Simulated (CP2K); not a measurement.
Runs of CP2K 2026.2 on CsI. The structure is cubic, space group Pm-3m (No. 221). The conventional cell has a = 4.567 Å, b = 4.567 Å, c = 4.567 Å, α = 90.00°, β = 90.00°, γ = 90.00°. Cs (site symmetry m-3m) is surrounded by 8 I at 3.95 Å. I (site symmetry m-3m) has 8 Cs at 3.95 Å as nearest neighbours. 

```tsv
level	cutoff radius of the dispersion sum (A)	cutoff of the non-local correlation (Ry)	gap on the mesh (eV)	pressure (GPa)	relaxed volume (Å³/atom)
PBE+D4	20	-	3.71	0.0	48.99
PBE	-	-	3.53	0.0	51.67
PBE+rVV10	-	300	(c)	0.0	(a)
PBE+D3(BJ)	20	-	3.74	0.0	48.57
PBE+D3	20	-	3.53	0.0	(b)
```

Alike in all rows: task relaxation of cell and atoms; potentials or basis POTENTIAL_UZH Cs GTH-PBE-q9, I GTH-PBE-q7; DZVP-MOLOPT-PBE-GTH basis; no spin polarisation; cell relaxed; k mesh 5 × 5 × 5; smearing fermi-dirac 0.05 eV.

Q: Fill in the values left out.

A: (a) 49.25; (b) 51.70; (c) 3.60.

Caveats: spin-orbit coupling is left out, which moves the levels of the heavy elements; an odd mesh through Γ misses points on the zone boundary, where band edges often lie; the basis of atomic orbitals isn't converged, which shifts pressures, moduli and gaps.

A k mesh can miss the band edges, and the runs leave out spin-orbit coupling on Cs, I.

Timing: 5 timed runs behind this (inputs of 2 atoms) took 27 to 52 s of wall time each (median 36 s), on one thread of Arm Neoverse V1. For example: PBE+D4 cell relaxation, 27 s; PBE+D3(BJ) cell relaxation, 33 s; PBE+D3 cell relaxation, 36 s; PBE cell relaxation, 38 s. Each time covers all that its run computed. The hosts were shared with other jobs, which can slow a run.
